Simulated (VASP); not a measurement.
## PrS under changes of volume

One of the cells (24.027 Å³/atom); the others are scaled copies at fixed shape and fractional positions:

```
Pr S
1.0
     0.00000    2.88558    2.88558
     2.88558    0.00000    2.88558
     2.88558    2.88558    0.00000
Pr S
1 1
Direct
  0.00000 0.00000 0.00000
  0.50000 0.50000 0.50000
```

| Property | Result |
| --- | --- |
| Program | VASP 6.6.1 |
| Functional | PBE |
| Potentials or basis | VASP PAW PBE potentials, release 64 (Pr, S) |
| Cutoff | 520 eV |
| k mesh | 8 × 8 × 8 |
| Occupations | fermi-dirac, width 0.05 eV |
| Spin | collinear spin, ferromagnetic start |
| Starting moments | [2.0, 0.0] μB |

```tsv
volume (Å³/atom)	energy over the lowest point (meV/atom)	pressure (GPa)	moment (μB per cell)
22.143	?	?	?
22.614	24.25	4.8	2.45
23.085	12.10	3.3	2.49
24.027	0.31	0.4	2.55
24.498	0.00	-0.7	2.57
24.969	3.01	-1.8	2.58
```

Problem. What does the run at 22.143 Å³/atom give?

Solution. Energy over the lowest point 41.17 meV/atom; pressure 6.6 GPa; moment 2.41 μB per cell.

Worked out: A Birch-Murnaghan fit of order 3 (a polynomial in V^(-2/3)) to the other rows has its minimum at 24.30 Å³/atom with B0 = V·E''(V) = 60 GPa and B' = 3.4. It gives 41.07 meV/atom at 22.143 Å³/atom, against the run's 41.17, and -dE/dV = 6.6 GPa, against 6.6. A parabola through the other rows of the moment, of slope 0.11 μB per Å³/atom there, extrapolates to 2.40 μB, against the run's 2.41.

Energies are extrapolated to zero smearing.

Caveats: the magnetic or orbital state may not be the lowest; without U or exact exchange the f levels are misplaced, which can close gaps and shift moments and volumes.

Timing: 6 timed runs behind this (PBE equation of state; inputs of 2 atoms) needed 87 s to 2.2 min of wall time each (median 1.7 min), on one MPI rank of Intel Xeon Platinum 8488C (Sapphire Rapids). Launch command: `mpirun -np 1 vasp_std > vasp.out`. The hosts were shared with other jobs, which can slow a run.
